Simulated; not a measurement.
# Calculated gradients around a point defect for BAs with Zn replacing B

Defect: Zn replacing B, cell charge -1, 54 atoms; a supercell of BAs (zinc blende type, F-43m) built from a structure deposited in the COD, with the ions relaxed around the defect (PBE).

Space group F-43m (No. 216); a = 14.3310 Å.

```
site  Wyckoff  site symmetry       x       y       z
  Zn       4a           -43m  0.0000  0.0000  0.0000
  B2      48h            ..m  0.1682  0.9989  0.1682
  B5      16e            .3m  0.3333  0.8333  0.1667
  B9      16e            .3m  0.6664  0.6664  0.3336
 B15      24f           2.mm  0.5000  0.6668  0.5000
As28      16e            .3m  0.0903  0.9097  0.0903
As29      24g           2.mm  0.2500  0.9176  0.2500
As33      48h            ..m  0.5831  0.7505  0.4169
As41      16e            .3m  0.4167  0.5833  0.4167
As54       4c           -43m  0.7500  0.2500  0.7500
```

One atom of each set is listed; the run and its k-mesh use a cell of 54 atoms with edges of 10.13, 10.13, 10.13 Å.

Level of theory: DFT, PBE, plane waves and PAW, scalar-relativistic, 420 eV cutoff, Γ-centred 2×2×2 k-points, Fermi–Dirac smearing 0.01 eV, cell charge -1.

C_Q = eQV_zz/h, which is 24.18 MHz for Q = 1 b and V_zz = 10²¹ V/m²; η = (V_xx − V_yy)/V_zz.

Moments used: Q(67Zn) = 122.0 mb; Q(75As) = 311.0 mb; Q(11B) = 40.59 mb.

Task: List the sites by distance from the defect with their parameters.

Result: The run is not spin-polarised.

| site | atoms alike | distance (Å) | to the next image (Å) | V_zz (10²¹ V/m²) | η | C_Q (MHz) |
| --- | --- | --- | --- | --- | --- | --- |
| Zn | 1 | 0.00 | 10.13 | 0.00 | – | 0 |
| As28 | 4 | 2.24 | 8.40 | -15.86 | 0.00 | -119 |
| B2 | 12 | 3.41 | 6.73 | -0.32 | 0.59 | -0.317 |
| As33 | 12 | 3.95 | 7.07 | 0.52 | 0.37 | 3.88 |
| B15 | 6 | 4.78 | 7.55 | -0.034 | 0.76 | -0.034 |
| As29 | 6 | 5.20 | 5.20 | -3.25 | 0.98 | -24.5 |
| B9 | 4 | 5.85 | 5.85 | 0.040 | 0.00 | 0.040 |
| As54 | 1 | 6.21 | 6.21 | 0.00 | – | 0 |

The nearest sites are listed, then the nearest (where missing) and the farthest of each element: 8 of 10 sites, with |V_zz| up to 0.28 on the others.

In the pure host every site is cubic and has no gradient, so all of these come from the defect and its images; values under about 0.05 can also be noise of the relaxation.

The impurity has 4 As at 2.24 Å.

The defect repeats with the cell of 54 atoms, so it feels its images. As29, B9 and As54 lie about as near to a second image as to the first, so V_zz and η there (zeros too) aren't those beside a lone defect. The relaxation keeps the site symmetry -43m of the start, so the impurity can't leave its site; a start off the site could end lower. A uniform background compensates the cell's charge. With a gap of 0.9 eV on this mesh, small gradients can still move by 0.1 × 10²¹ V/m² or more as the k-mesh gets denser. The cell keeps the host's lattice, and with the defect in it the PBE pressure is 5 GPa (in a charged cell this depends on the convention for the mean potential). Where η is near 1 the sign of V_zz means little.

A run of the calculation behind this (54 atoms in its input) needed 67 s of wall time on 4 threads of Arm Neoverse V1, with a peak memory of 3.6 GiB. Command: `dft run input.yaml --threads 4 --pin off --max-ram 8192MiB --backend cpu --events-out ev --progress --plain --runs-dir out`. The machine was shared, so the time is rough. The program was a development build.
